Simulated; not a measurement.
Level of theory: DFT PBE, scalar-relativistic, plane waves, PAW. Settings: cutoff 420 eV, Γ-centred meshes no coarser than 0.19 Å⁻¹ for metals and 0.3 Å⁻¹ for insulators (2π included), Gaussian smearing.

These are static lattice energies at zero pressure. Larger cells and other orderings weren't all tried, so the list isn't exhaustive. For metals, differences of a few meV/atom aren't resolved. No dispersion correction is applied, so the spacing between layers, chains or molecules is poorly fixed, and with it the volume and density (CrCl3 I4/mmm). Compounds of this kind are mostly antiferromagnets with correlated d electrons. The runs began with parallel moments and used no Hubbard U, so such a phase can lie too high, and one that is known to be stable (NiO, say) can come out unstable. Magnetic atoms first started from parallel or listed moments, and other orders weren't tried. The functional can misorder magnetic and non-magnetic phases.

5 distinct structures were compared, and only named types are asked about.

Q: Which is lower for CrCl3, the TiAl3 (D0_22) or the BiF3 (D0_3) structure, and by how much?

A: The TiAl3 (D0_22) structure, by 50 meV/atom. It takes 22.1 Å³/atom against 19.2.

Q: Which is lower for CrCl3, the A15 or the BiF3 (D0_3) structure, and by how much?

A: The A15 structure, by 45 meV/atom. It takes 19.7 Å³/atom against 19.2.

Wall time of the runs, where recorded: PBE relaxation (2 atoms), 20 s on one thread; PBE cell relaxation (6 runs, 2 to 8 atoms), 10 s to 9.5 min each on 1 to 4 threads. They ran on various AMD EPYC, Arm Neoverse and Intel Xeon processors (where recorded). Each time covers all that its run computed. Some hosts were shared with other jobs. The program was a development build.
